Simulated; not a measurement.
# SrC2 (I4/mmm): further runs

One crystal, SrC2, is run at these levels: r2SCAN, PBE; tasks: single point, equation of state, Born charges and dielectric tensor.

Everything below comes from runs of the program. Logs are shortened: lines on timing, memory, paths and dates and some standing lists are left out, and cuts for length are marked.

## 1. The crystal as given

The structure is tetragonal, space group I4/mmm (No. 139). Conventional cell: a = 4.114 Å, b = 4.114 Å, c = 6.766 Å, α = 90.00°, β = 90.00°, γ = 90.00°. Sr (site symmetry 4/mmm) has 10 C at 2.79 to 2.97 Å as nearest neighbours. C (site symmetry 4mm) is surrounded by 1 C at 1.19 Å.

## 2. Single point, r2SCAN, 17.94 Å³/atom (volume scaled by 0.94)

File input.yaml:

```yaml
crystal:
  lattice:
    - [-2.0151555635, 2.0151555635, 3.3139398058]
    - [2.0151555635, -2.0151555635, 3.3139398058]
    - [2.0151555635, 2.0151555635, -3.3139398058]
  atoms:
    - { symbol: Sr, position: [0.0, 0.0, 0.0] }
    - { symbol: C, position: [0.588, 0.588, 0.0] }
    - { symbol: C, position: [0.412, 0.412, 0.0] }
hamiltonian:
  xc: r2scan
  pseudopotentials: { kind: paw }
kpoints:
  mp_grid: { grid: [9, 9, 9] }
scf:
  occupations: { method: fermi_dirac, width: 0.05 }
output:
  forces: true
  stress: true
  eigenvalues: true
```

Potentials or basis: built-in PAW.

Run with:

```
$ dft run input.yaml --threads 2 --pin off --max-ram 5632MiB --backend cpu --events-out ev --progress --plain --runs-dir out
```

Log:

```text
Warning: RAYON_NUM_THREADS=2 ignored (pool sized by the plan → 2); use --threads N
Engine: dft, aarch64-unknown-linux-gnu
Pseudopotentials: kind: paw
Pseudopotential: Sr, paw, valence charge 10, recommended cutoff 500 eV (meta_gga), Sr.paw
Pseudopotential: C, paw, valence charge 4, recommended cutoff 500 eV (meta_gga), C.paw
Functional definition: r2SCAN
  parameter k0 = 0.174
  parameter k1 = 0.065
  parameter a1 = 4.9479
  exchange = r2scan_x(k0 = k0, k1 = k1, a1 = a1)
  correlation = r2scan_c
Crystal: 3 atoms, lattice volume = 53.830 Å³
Basis set: ecut = 500 eV, 1357 PW (Γ), exchange–correlation on 128×128×128 points (64 copies of the dense FFT grid, shifted against one another)
Bands: 13, of which v1, the nominal top of the filled ones, is band 9 counted from 1 (8 counted from 0)
Symmetry: 16 space group operations
Space group: I4/mmm (ITA 139), of the structure as read, at distance tolerance 3.8e-5 Å
k-points: 75 of 729
Non-local potential: Sr, projectors of the file, l = 0: 3, l = 1: 2, l = 2: 2
Non-local potential: C, projectors of the file, l = 0: 2, l = 1: 2, l = 2: 1
PAW form: soft (Blöchl's): semilocal exchange-correlation on the pseudo side does not see the compensation charge
PAW frozen core: Sr, regenerated for the run's functional (the file was generated under x = pbe(κ = 0.804, μ = 0.2195149727645171), c = pbe(β = 0.06672455060314922))
PAW frozen core: C, regenerated for the run's functional (the file was generated under x = pbe(κ = 0.804, μ = 0.2195149727645171), c = pbe(β = 0.06672455060314922))
PAW one-centre angular grid: Sr, 302 points (default); XC on 160 Gauss nodes
PAW one-centre angular grid: C, 302 points (default); XC on 239 of its mesh's 2573 points in the sphere
Initial density: superposition of atomic densities (neutral atoms: chi_scale 0, normalization atom), corrected by the library's trained network
Initial wavefunctions: pseudopotential atomic-orbital guess
Functional: x = r2scan, c = r2scan; τ floored in thin density (d = 2e-4 eV/Å³)
SCF iter   1: F=—  HF=-4058.477939 eV  |F-HF|=—  |Δ(HF+E_count)|=         —  Δρ=5.29e-3  dr2=7.64e-3  dr2_τ=5.19e-1  ethr=1.77e-3  ⟨swp⟩=7.6  Hψ=7351  notcnv=0
preconditioner: auto → none  [insulator: Δε(μ)=2.204 eV  Ē_g=15.033 eV  σ=0.050 eV  W_gap=1.00  n_scr=14 (ndim 8)  ℏωp=20.2 eV  f_vac=0.000  D(μ)=0.00/eV (n_scr^D=0)  ε∞_Penn≈2.8]
SCF iter   2: F=—  HF=-4058.502881 eV  |F-HF|=—  |Δ(HF+E_count)|=   2.49e-2  Δρ=3.61e-3  dr2=2.72e-3  dr2_τ=2.80e-4  ethr=4.24e-5  ⟨swp⟩=2.3  Hψ=2580  notcnv=0
SCF iter   3: F=—  HF=-4058.499550 eV  |F-HF|=—  |Δ(HF+E_count)|=   3.33e-3  Δρ=1.41e-3  dr2=4.24e-4  dr2_τ=9.59e-5  ethr=1.51e-5  ⟨swp⟩=2.0  Hψ=1273  notcnv=0
SCF iter   4: F=—  HF=-4058.499040 eV  |F-HF|=—  |Δ(HF+E_count)|=   5.10e-4  Δρ=2.16e-4  dr2=2.27e-5  dr2_τ=2.53e-6  ethr=2.36e-6  ⟨swp⟩=2.9  Hψ=1675  notcnv=0
SCF iter   5: F=—  HF=-4058.499032 eV  |F-HF|=—  |Δ(HF+E_count)|=   8.14e-6  Δρ=4.39e-5  dr2=4.46e-7  dr2_τ=5.18e-8  ethr=1.26e-7  ⟨swp⟩=2.0  Hψ=1276  notcnv=0
SCF iter   6: F=-4058.499032 eV  HF=-4058.499032 eV  |F-HF|=1.85e-8  |Δ(HF+E_count)|=   9.24e-8  Δρ=7.08e-6  dr2=2.76e-8  dr2_τ=2.21e-9  ethr=5.56e-10  ⟨swp⟩=7.9  Hψ=5635  notcnv=0
SCF 1 converged in 6 iterations: F = -4058.499032 eV  dr2 = 2.76e-8
SCF converged after 6 iterations
Free energy (F): -4058.499032 eV
Harris-Foulkes:  -4058.499032 eV  (|F-HF|=1.85e-8)
Internal energy: -4058.499032 eV  (E = F + TS)
E sigma→0 (E₀):  -4058.499032 eV
Fermi energy:    6.068315 eV
--- Per-component energies (eV) ---
  E_band       = -114.148831
  E_kinetic    = 425.803570
  E_local      = -900.525349  (includes V_loc(G=0)·N_el)
  E_nonlocal   = 259.267494
  E_hartree    = 224.284666
  E_xc         = -258.649223
  E_vxc        = -308.867809  (∫ρ·V_xc dr)
  E_paw        = -2917.501795  (= ΣΔE_a)
  E_vpaw       = -55.087943  (= ΣTr[D̂ρ^β])
  E_aug_tail   = 0.000008  (compensation charges beyond the density's cutoff)
  E_vtau       = 16.690531  (kinetic-family band-sum trace: ∫τ·v_τ [+ j·A + Jᵃ·Aᵃ] dr)
  E_ewald      = -890.982820
  E_core_change = -0.195584  (= ΣΔE_core)
  E_smearing   = -0.000000  (= −TS)
  E_closure    = -0.000000  (closes the sum)
  Σ components = -4058.499032   (vs F -4058.499032, Δ=0.00e0)
--- Forces (eV/Å), atoms counted from 1 ---
  atom   1  Sr     0.00000000     0.00000000     0.00000000
  atom   2  C      0.00000000     0.00000000     8.62926350
  atom   3  C      0.00000000     0.00000000    -8.62926350
  max |Σ_I F_I| component: 1.78e-15 eV/Å
--- Stress (GPa, compression-positive) ---
        2.192845       0.000000       0.000000
        0.000000       2.192845       0.000000
       -0.000000      -0.000000      33.767814
  P = ⅓ Tr σ = 12.7178 GPa (127.178 kbar)
--- Band table (eV; the first three rows and the last of 75) ---
  k-point 0: bands = ["-29.1071", "-10.4856", "-10.4856", "-10.3487", "-8.7028", "2.7004", "2.7807", "3.8097", "3.8097", "9.1996", "9.1996", "10.1674", "11.2754"]
  k-point 1: bands = ["-29.1030", "-10.6111", "-10.5063", "-10.3582", "-8.5368", "2.5989", "2.6804", "3.6611", "3.7416", "8.8319", "9.7164", "10.6336", "11.6819"]
  k-point 2: bands = ["-29.0929", "-10.7886", "-10.5588", "-10.3828", "-8.3217", "2.3630", "2.4931", "3.6186", "3.6836", "8.1035", "11.0793", "11.8574", "12.2882"]
  k-point 74: bands = ["-29.0881", "-10.6222", "-10.6113", "-10.5418", "-8.4962", "1.4203", "3.2916", "3.4026", "4.8584", "9.0661", "12.5108", "13.0363", "13.2828"]
```

Run time: 4.9 s. Hardware: 2 threads of Arm Neoverse V1, shared host; peak memory 0.42 GiB.

What came out:

```
Free energy            : -4058.4990 eV
Pressure               : 12.7 GPa
Largest force          : 8.629 eV/Å
Band gap on the k mesh : 2.22 eV, indirect (least direct gap 3.02 eV)
```

Caveat: odd divisions of the mesh miss points on the zone boundary, where band edges often lie, so the gap on the mesh can be too wide; the PAW data sets come from PBE, with cores solved anew for the run's functional, which leaves a small shift of forces and pressure; forces of over 1 eV/Å show positions far from the minimum, so gaps and moduli don't describe the material at rest.

## 3. Single point, r2SCAN, 18.32 Å³/atom (volume scaled by 0.96)

Changes to input.yaml since step 2:

```diff
@@ -2,5 +2,5 @@
   lattice:
-    - [-2.0151555635, 2.0151555635, 3.3139398058]
-    - [2.0151555635, -2.0151555635, 3.3139398058]
-    - [2.0151555635, 2.0151555635, -3.3139398058]
+    - [-2.0293472675, 2.0293472675, 3.337278179]
+    - [2.0293472675, -2.0293472675, 3.337278179]
+    - [2.0293472675, 2.0293472675, -3.337278179]
   atoms:
```

Potentials or basis: built-in PAW.

Run with:

```
$ dft run input.yaml --threads 2 --pin off --max-ram 5632MiB --backend cpu --events-out ev --progress --plain --runs-dir out
```

Run time: 6 s. Hardware: 2 threads of Arm Neoverse V1, shared host; peak memory 0.51 GiB.

Results (log left out):

```
Free energy            : -4058.5810 eV
Pressure               : 10.3 GPa
Largest force          : 7.684 eV/Å
Band gap on the k mesh : 2.25 eV, indirect (least direct gap 3.04 eV)
```

Caveat: odd divisions of the mesh miss points on the zone boundary, where band edges often lie, so the gap on the mesh can be too wide; the PAW data sets come from PBE, with cores solved anew for the run's functional, which leaves a small shift of forces and pressure; forces of over 1 eV/Å show positions far from the minimum, so gaps and moduli don't describe the material at rest.

## 4. Single point, r2SCAN, 18.71 Å³/atom (volume scaled by 0.98)

Changes to input.yaml since step 3:

```diff
@@ -2,5 +2,5 @@
   lattice:
-    - [-2.0293472675, 2.0293472675, 3.337278179]
-    - [2.0293472675, -2.0293472675, 3.337278179]
-    - [2.0293472675, 2.0293472675, -3.337278179]
+    - [-2.0433432082, 2.0433432082, 3.3602946179]
+    - [2.0433432082, -2.0433432082, 3.3602946179]
+    - [2.0433432082, 2.0433432082, -3.3602946179]
   atoms:
```

Run with:

```
$ dft run input.yaml --threads 2 --pin off --max-ram 5632MiB --backend cpu --events-out ev --progress --plain --runs-dir out
```

Run time: 5.4 s. Hardware: 2 threads of Arm Neoverse V1, shared host; peak memory 0.53 GiB.

It converged, with:

```yaml
Free_energy: -4058.6461 eV
Pressure: 8.0 GPa
Largest_force: 6.791 eV/Å
Band_gap_on_the_k_mesh: 2.28 eV, indirect (least direct gap 3.05 eV)
```

Caveat: odd divisions of the mesh miss points on the zone boundary, where band edges often lie, so the gap on the mesh can be too wide; the PAW data sets come from PBE, with cores solved anew for the run's functional, which leaves a small shift of forces and pressure; forces of over 1 eV/Å show positions far from the minimum, so gaps and moduli don't describe the material at rest.

## 5. Single point, r2SCAN, 19.09 Å³/atom

Changes to input.yaml since step 4:

```diff
@@ -2,5 +2,5 @@
   lattice:
-    - [-2.0433432082, 2.0433432082, 3.3602946179]
-    - [2.0433432082, -2.0433432082, 3.3602946179]
-    - [2.0433432082, 2.0433432082, -3.3602946179]
+    - [-2.05715, 2.05715, 3.383]
+    - [2.05715, -2.05715, 3.383]
+    - [2.05715, 2.05715, -3.383]
   atoms:
```

Run with:

```
$ dft run input.yaml --threads 2 --pin off --max-ram 5632MiB --backend cpu --events-out ev --progress --plain --runs-dir out
```

It took 5.5 s on 2 threads of Arm Neoverse V1, shared host; peak memory 0.52 GiB.

Results (log left out):

| Quantity | Value |
| --- | --- |
| Free energy | -4058.6959 eV |
| Pressure | 6.0 GPa |
| Largest force | 5.948 eV/Å |
| Band gap on the k mesh | 2.31 eV, indirect (least direct gap 3.07 eV) |

Caveat: odd divisions of the mesh miss points on the zone boundary, where band edges often lie, so the gap on the mesh can be too wide; the PAW data sets come from PBE, with cores solved anew for the run's functional, which leaves a small shift of forces and pressure; forces of over 1 eV/Å show positions far from the minimum, so gaps and moduli don't describe the material at rest.

## 6. Single point, r2SCAN, 19.47 Å³/atom (volume scaled by 1.02)

Changes to input.yaml since step 5:

```diff
@@ -2,5 +2,5 @@
   lattice:
-    - [-2.05715, 2.05715, 3.383]
-    - [2.05715, -2.05715, 3.383]
-    - [2.05715, 2.05715, -3.383]
+    - [-2.070773907, 2.070773907, 3.4054046264]
+    - [2.070773907, -2.070773907, 3.4054046264]
+    - [2.070773907, 2.070773907, -3.4054046264]
   atoms:
```

Potentials or basis: built-in PAW.

Run with:

```
$ dft run input.yaml --threads 2 --pin off --max-ram 5632MiB --backend cpu --events-out ev --progress --plain --runs-dir out
```

Wall time 5.6 s (2 threads of Arm Neoverse V1, shared host); peak memory 0.48 GiB.

Results (log left out):

- Free energy: -4058.7318 eV
- Pressure: 4.1 GPa
- Largest force: 5.152 eV/Å
- Band gap on the k mesh: 2.33 eV, indirect (least direct gap 3.08 eV)

Caveat: odd divisions of the mesh miss points on the zone boundary, where band edges often lie, so the gap on the mesh can be too wide; the PAW data sets come from PBE, with cores solved anew for the run's functional, which leaves a small shift of forces and pressure; forces of over 1 eV/Å show positions far from the minimum, so gaps and moduli don't describe the material at rest.

## 7. Single point, r2SCAN, 19.85 Å³/atom (volume scaled by 1.04)

Changes to input.yaml since step 6:

```diff
@@ -2,5 +2,5 @@
   lattice:
-    - [-2.070773907, 2.070773907, 3.4054046264]
-    - [2.070773907, -2.070773907, 3.4054046264]
-    - [2.070773907, 2.070773907, -3.4054046264]
+    - [-2.0842208676, 2.0842208676, 3.4275182631]
+    - [2.0842208676, -2.0842208676, 3.4275182631]
+    - [2.0842208676, 2.0842208676, -3.4275182631]
   atoms:
```

Run with:

```
$ dft run input.yaml --threads 2 --pin off --max-ram 5632MiB --backend cpu --events-out ev --progress --plain --runs-dir out
```

Run time: 5.6 s. Hardware: 2 threads of Arm Neoverse V1, shared host; peak memory 0.53 GiB.

The run converged. Its results:

```
Free energy            : -4058.7549 eV
Pressure               : 2.4 GPa
Largest force          : 4.398 eV/Å
Band gap on the k mesh : 2.36 eV, indirect (least direct gap 3.09 eV)
```

Caveat: odd divisions of the mesh miss points on the zone boundary, where band edges often lie, so the gap on the mesh can be too wide; the PAW data sets come from PBE, with cores solved anew for the run's functional, which leaves a small shift of forces and pressure; forces of over 1 eV/Å show positions far from the minimum, so gaps and moduli don't describe the material at rest.

## 8. Single point, r2SCAN, 20.23 Å³/atom (volume scaled by 1.06)

Changes to input.yaml since step 7:

```diff
@@ -2,5 +2,5 @@
   lattice:
-    - [-2.0842208676, 2.0842208676, 3.4275182631]
-    - [2.0842208676, -2.0842208676, 3.4275182631]
-    - [2.0842208676, 2.0842208676, -3.4275182631]
+    - [-2.0974965176, 2.0974965176, 3.4493501783]
+    - [2.0974965176, -2.0974965176, 3.4493501783]
+    - [2.0974965176, 2.0974965176, -3.4493501783]
   atoms:
```

Run with:

```
$ dft run input.yaml --threads 2 --pin off --max-ram 5632MiB --backend cpu --events-out ev --progress --plain --runs-dir out
```

Run time: 5.7 s. Hardware: 2 threads of Arm Neoverse V1, shared host; peak memory 0.55 GiB.

It converged, with:

```yaml
Free_energy: -4058.7663 eV
Pressure: 0.8 GPa
Largest_force: 3.686 eV/Å
Band_gap_on_the_k_mesh: 2.38 eV, indirect (least direct gap 3.10 eV)
```

Caveat: odd divisions of the mesh miss points on the zone boundary, where band edges often lie, so the gap on the mesh can be too wide; the PAW data sets come from PBE, with cores solved anew for the run's functional, which leaves a small shift of forces and pressure; forces of over 1 eV/Å show positions far from the minimum, so gaps and moduli don't describe the material at rest.

## 9. Equation of state, r2SCAN

Potentials or basis: built-in PAW.

No new run: the results of the series are fitted here.

What came out:

```yaml
Equilibrium_volume: "20.45 Å³/atom (rough: see the caveat)"
Bulk_modulus_at_fixed_shape_and_positions: 76 GPa (rough)
```

Energy against volume, from the lowest point:
```tsv
volume (Å³/atom)	energy (meV/atom)
17.943	89.10
18.325	61.78
18.707	40.06
19.089	23.46
19.470	11.51
19.852	3.82
20.234	0.00
```

Caveat: the minimum lies near or beyond the end of the volumes run; the cell was scaled at fixed shape and fractional positions, which overstates the stiffness of a crystal with free parameters, most of all of layers and chains; the PAW data sets were made with another functional, which shifts forces and pressure a little.

## 10. Born charges and dielectric tensor, PBE

File input.yaml:

```yaml
crystal:
  lattice:
    - [-2.05715, 2.05715, 3.383]
    - [2.05715, -2.05715, 3.383]
    - [2.05715, 2.05715, -3.383]
  atoms:
    - { symbol: Sr, position: [0.0, 0.0, 0.0] }
    - { symbol: C, position: [0.588, 0.588, 0.0] }
    - { symbol: C, position: [0.412, 0.412, 0.0] }
hamiltonian:
  xc: pbe
  pseudopotentials: { kind: paw }
kpoints:
  mp_grid: { grid: [8, 8, 8] }
scf:
  occupations: { method: fixed }
output:
  eigenvalues: true
dielectric:
  method: response
```

Potentials or basis: built-in PAW.

Run with:

```
$ dft run input.yaml --threads 2 --pin off --max-ram 5632MiB --backend cpu --events-out ev --progress --plain --runs-dir out
```

Log:

```text
Warning: RAYON_NUM_THREADS=2 ignored (pool sized by the plan → 2); use --threads N
[... 2 set-up lines as earlier in the session ...]
Pseudopotential: Sr, paw, valence charge 10, recommended cutoff 420 eV (normal), Sr.paw
Pseudopotential: C, paw, valence charge 4, recommended cutoff 420 eV (normal), C.paw
Functional definition: PBE
  parameter kappa = 0.804
  parameter beta = 0.06672455060314922
  exchange = pbe_x(kappa = kappa, mu = beta*pi^2/3)
  correlation = pbe_c(beta = beta)
Crystal: 3 atoms, lattice volume = 57.266 Å³
Basis set: ecut = 420 eV, 1143 PW (Γ), exchange–correlation on 60×60×60 points (8 copies of the dense FFT grid, shifted against one another)
Bands: 13, of which v1, the nominal top of the filled ones, is band 9 counted from 1 (8 counted from 0)
[... 1 set-up line as earlier in the session ...]
k-points: 150 of 512 (irreducible under 2 space group operations, time reversal used)
[... 3 set-up lines as earlier in the session ...]
PAW one-centre angular grid: Sr, 110 points (default); XC on 64 Gauss nodes
PAW one-centre angular grid: C, 110 points (default); XC on 64 Gauss nodes
[... 2 set-up lines as earlier in the session ...]
Functional: x = pbe(κ = 0.804, μ = 0.2195149727645171), c = pbe(β = 0.06672455060314922)
SCF iter   1: F=—  HF=-4045.826929 eV  |F-HF|=—  |Δ(HF+E_count)|=         —  Δρ=1.81e-3  dr2=1.14e-3  ethr=1.77e-3  ⟨swp⟩=5.1  Hψ=11442  notcnv=0  defer=201
[... 32 lines left out ...]
  E_band       = -113.150721
  E_kinetic    = 421.957150
  E_local      = -924.717967  (includes V_loc(G=0)·N_el)
  E_nonlocal   = 259.757389
  E_hartree    = 231.861906
  E_xc         = -268.936667
  E_vxc        = -280.080475  (∫ρ·V_xc dr)
  E_paw        = -2892.960519  (= ΣΔE_a)
  E_vpaw       = -53.790650  (= ΣTr[D̂ρ^β])
  E_aug_tail   = 0.000012  (compensation charges beyond the density's cutoff)
  E_ewald      = -872.794393
  E_smearing   = -0.000000  (= −TS)
  E_closure    = 0.000000  (closes the sum)
  Σ components = -4045.833088   (vs F -4045.833088, Δ=0.00e0)
--- Band table (eV; the first three rows and the last of 150) ---
  k-point 0: bands = ["-28.5579", "-10.5447", "-10.5447", "-10.4235", "-7.9861", "2.5658", "2.6127", "3.6026", "3.6026", "8.4989", "8.4989", "9.3420", "10.1150"]
  k-point 1: bands = ["-28.5543", "-10.6285", "-10.5654", "-10.4324", "-7.8602", "2.4363", "2.5014", "3.4760", "3.5227", "8.0980", "9.0804", "9.8652", "10.5664"]
  k-point 2: bands = ["-28.5458", "-10.7489", "-10.6155", "-10.4544", "-7.7129", "2.2282", "2.3118", "3.3907", "3.5710", "7.3570", "10.5695", "11.1895", "11.2180"]
  k-point 149: bands = ["-28.5455", "-10.6291", "-10.5933", "-10.5933", "-7.8658", "1.3052", "3.2789", "3.2789", "4.6441", "8.1141", "10.7649", "12.0324", "12.1214"]
--- Dielectric response (ions clamped): 3 representative field directions + reference, inside a basis on a mesh of 512 k-points (Σ response iterations 15) ---
  ε∞ (high-frequency dielectric tensor):
        3.224508     0.000000     0.000000
        0.000000     3.224508    -0.000000
        0.000000    -0.000000     3.707133
  Born effective charges Z* (e; rows j = field, columns β = displacement):
    site 0:
         2.40128   -0.00000    0.00000
        -0.00000    2.40128   -0.00000
         0.00000   -0.00000    2.17003
    site 1:
        -1.20064    0.00000   -0.00000
         0.00000   -1.20064    0.00000
        -0.00000    0.00000   -1.08501
    site 2:
        -1.20064    0.00000   -0.00000
         0.00000   -1.20064    0.00000
        -0.00000    0.00000   -1.08501
  Z* charge neutrality: 9.385e-4 e pre-enforcement
  solved inside a basis spanned on kpoints, on 8×8×8 k-points, its susceptibility summed on 10×10×12: ε∞ is read to err by 9.1e-3, Z* by 1.1e-2 e (field_mesh: kpoints solves on kpoints); Z* is corrected for what the basis lacks
```

Wall time 39 s (2 threads of Arm Neoverse V1, shared host); peak memory 0.6 GiB.

Results:

```yaml
Free_energy: -4045.8331 eV
Band_gap_on_the_k_mesh: 1.92 eV, indirect (least direct gap 2.66 eV)
Electronic_dielectric_tensor_diagonal: 3.22, 3.22, 3.71
Born_charges_mean_of_the_diagonal: Sr +2.32; C -1.16 e
```

Levels at points of the mesh, in eV from the valence-band top:
| k point | band 6 | band 7 | band 8 | band 9 | band 10 | band 11 | band 12 | band 13 |
| --- | --- | --- | --- | --- | --- | --- | --- | --- |
| (0.00, 0.00, 0.00) | -2.10 | -2.05 | -1.06 | -1.06 | 3.84 | 3.84 | 4.68 | 5.45 |
| (0.00, 0.00, -0.50) | -2.48 | -1.99 | -1.35 | -0.73 | 1.92 | 6.47 | 7.39 | 8.58 |
| (0.00, -0.50, 0.00) | -3.50 | -2.18 | -1.79 | -0.28 | 5.24 | 6.40 | 6.45 | 7.09 |
| (0.00, -0.50, -0.50) | -3.50 | -2.18 | -1.79 | -0.28 | 5.24 | 6.40 | 6.45 | 7.09 |
| (-0.50, 0.00, -0.50) | -3.50 | -2.18 | -1.79 | -0.28 | 5.24 | 6.40 | 6.45 | 7.09 |
| (-0.50, -0.50, -0.50) | -3.36 | -1.38 | -1.38 | -0.02 | 3.45 | 6.10 | 7.37 | 7.46 |

Electronic dielectric tensor:
```
3.22 0.00 0.00
0.00 3.22 0.00
0.00 0.00 3.71
```

Born effective charge tensors (e):
atom 1, Sr
```
2.40 0.00 0.00
0.00 2.40 0.00
0.00 0.00 2.17
```
atom 2, C
```
-1.20  0.00  0.00
 0.00 -1.20  0.00
 0.00  0.00 -1.08
```
atom 3, C
```
-1.20  0.00  0.00
 0.00 -1.20  0.00
 0.00  0.00 -1.08
```
